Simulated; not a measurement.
Two inputs for Sr3ScB3O9

This input was run with an electronic-structure code:

```yaml
crystal:
  lattice:
    - [6.0675, 3.5030727583, 3.0613333333]
    - [-6.0675, 3.5030727583, 3.0613333333]
    - [0.0, -7.0061455166, 3.0613333333]
  atoms:
    - { symbol: Sr, position: [0.3488668591, 0.7387207464, 0.8380381321] }
    - { symbol: Sr, position: [0.8380381321, 0.3488668591, 0.7387207464] }
    - { symbol: Sr, position: [0.7387207464, 0.8380381321, 0.3488668591] }
    - { symbol: Sr, position: [0.6511331409, 0.2612792536, 0.1619618679] }
    - { symbol: Sr, position: [0.1619618679, 0.6511331409, 0.2612792536] }
    - { symbol: Sr, position: [0.2612792536, 0.1619618679, 0.6511331409] }
    - { symbol: Sc, position: [0.5, 0.5, 0.5] }
    - { symbol: Sc, position: [0.0, 0.0, 0.0] }
    - { symbol: B, position: [0.9602730133, 0.7100950383, 0.6296776503] }
    - { symbol: B, position: [0.6296776503, 0.9602730133, 0.7100950383] }
    - { symbol: B, position: [0.7100950383, 0.6296776503, 0.9602730133] }
    - { symbol: B, position: [0.0397269867, 0.2899049617, 0.3703223497] }
    - { symbol: B, position: [0.3703223497, 0.0397269867, 0.2899049617] }
    - { symbol: B, position: [0.2899049617, 0.3703223497, 0.0397269867] }
    - { symbol: O, position: [0.0165586655, 0.7396675767, 0.8268116678] }
    - { symbol: O, position: [0.8268116678, 0.0165586655, 0.7396675767] }
    - { symbol: O, position: [0.7396675767, 0.8268116678, 0.0165586655] }
    - { symbol: O, position: [0.9834413345, 0.2603324233, 0.1731883322] }
    - { symbol: O, position: [0.1731883322, 0.9834413345, 0.2603324233] }
    - { symbol: O, position: [0.2603324233, 0.1731883322, 0.9834413345] }
    - { symbol: O, position: [0.1907423026, 0.4455272056, 0.9205534369] }
    - { symbol: O, position: [0.9205534369, 0.1907423026, 0.4455272056] }
    - { symbol: O, position: [0.4455272056, 0.9205534369, 0.1907423026] }
    - { symbol: O, position: [0.8092576974, 0.5544727944, 0.0794465631] }
    - { symbol: O, position: [0.0794465631, 0.8092576974, 0.5544727944] }
    - { symbol: O, position: [0.5544727944, 0.0794465631, 0.8092576974] }
    - { symbol: O, position: [0.4334428735, 0.4931179948, 0.215505567] }
    - { symbol: O, position: [0.215505567, 0.4334428735, 0.4931179948] }
    - { symbol: O, position: [0.4931179948, 0.215505567, 0.4334428735] }
    - { symbol: O, position: [0.5665571265, 0.5068820052, 0.784494433] }
    - { symbol: O, position: [0.784494433, 0.5665571265, 0.5068820052] }
    - { symbol: O, position: [0.5068820052, 0.784494433, 0.5665571265] }
kpoints:
  mp_grid: { grid: [3, 3, 3] }
scf:
  occupations: { method: fermi_dirac, width: 0.02 }
hamiltonian:
  xc: pbe
  pseudopotentials: { kind: paw }
output:
  forces: true
  stress: true
  populations: true
  efg:
    quadrupole_moments_barn: { Sr: 0.305, Sc: -0.22, B: 0.04059, O: -0.02558 }
    contact_densities: true
basis:
  ecutwfc: "250 eV"
total_charge: -1
```

It converged. Of its output the block on the nuclei alone is shown, without the SCF iterations, energies, forces and stress (one atom of each set):

```
--- PAW observables at the nuclei: V_zz in 10²¹ V/m², potentials from the cell's mean, atoms counted from 1 ---
  atom   1  Sr V_zz =    -4.354947   η = 0.4908   by run symmetry: allowed   C_q = -32.1172 MHz
            electrostatic potential = -5509.470144 V   contact ρ = 401063.457374 e/Å³
  atom   7  Sc V_zz =    +1.812316   η = 0.0000   by run symmetry: allowed   C_q = -9.6408 MHz
            electrostatic potential = -2369.277321 V   contact ρ = 48556.717213 e/Å³
  atom   8  Sc V_zz =    -0.813661   η = 0.0000   by run symmetry: allowed   C_q = +4.3283 MHz
            electrostatic potential = -2368.465613 V   contact ρ = 48556.336331 e/Å³
  atom   9  B  V_zz =    +2.029429   η = 0.1264   by run symmetry: allowed   C_q = +1.9918 MHz
            electrostatic potential = -324.673440 V   contact ρ = 486.681348 e/Å³
  atom  15  O  V_zz =    -5.149941   η = 0.8311   by run symmetry: allowed   C_q = +3.1854 MHz
            electrostatic potential = -620.836825 V   contact ρ = 2156.672782 e/Å³
  atom  21  O  V_zz =    -5.388046   η = 0.5810   by run symmetry: allowed   C_q = +3.3326 MHz
            electrostatic potential = -620.941892 V   contact ρ = 2156.563176 e/Å³
  atom  27  O  V_zz =    -5.175308   η = 0.7675   by run symmetry: allowed   C_q = +3.2010 MHz
            electrostatic potential = -620.746310 V   contact ρ = 2156.367458 e/Å³
```

**Question.** Can these gradients be trusted, and how do they compare with a run on standard settings?

**Answer.** Not as converged values. Against the standard input the change is `basis.ecutwfc`: not typed → 250 eV; `total_charge`: not typed → -1. A site carries the number of its first atom; V_zz in 10²¹ V/m².

```json
{"site": "Sr", "V_zz standard": "-4.41", "η standard": "0.51", "V_zz here": "-4.35", "η here": "0.49"}
{"site": "Sc7", "V_zz standard": "1.33", "η standard": "0.00", "V_zz here": "1.81", "η here": "0.00"}
{"site": "Sc8", "V_zz standard": "-1.09", "η standard": "0.00", "V_zz here": "-0.81", "η here": "0.00"}
{"site": "B", "V_zz standard": "2.56", "η standard": "0.17", "V_zz here": "2.03", "η here": "0.13"}
{"site": "O15", "V_zz standard": "-5.83", "η standard": "0.76", "V_zz here": "-5.15", "η here": "0.83"}
{"site": "O21", "V_zz standard": "-6.20", "η standard": "0.45", "V_zz here": "-5.39", "η here": "0.58"}
{"site": "O27", "V_zz standard": "-5.58", "η standard": "0.80", "V_zz here": "-5.18", "η here": "0.77"}
```

The largest change of V_zz is on O21, from -6.20 to -5.39. In per cent, |V_zz| changes by -1 on Sr, -21 on B, -13 to -7 on O (all sites that start above 2). The changed cell holds a charge of -1 on a uniform background, so it isn't the neutral crystal. It has an odd number of electrons and no spin polarisation, so the extra carrier is shared by both spins and spread out, where a real one carries spin and can localise. At these positions, which the reference run relaxed to, the changed run has forces up to 1.0 eV/Å, so its atoms aren't at their own equilibrium. The gap no longer holds the Fermi energy in the changed run, so its gradients also hang on the k-mesh and the smearing. New warnings: cutoff below recommended. In the changed run the cutoff of 250 eV lies below the one recommended for these PAW files, so its values aren't converged ones.

On the reference run: Without spin–orbit coupling (the program notes it for Sr) the gradients can shift by some per cent, and by up to a factor of two, as the program warns.

Time and hardware: of two timed runs behind this (inputs of 32 atoms), the shorter needed 7.8 s of wall time and the longer 41 s, on 4 threads of Arm Neoverse V1. Launch command: `dft run input.yaml --threads 4 --pin off --max-ram 8192MiB --backend cpu --events-out ev --progress --plain --runs-dir out`. The hosts were shared, and the program was a development build.
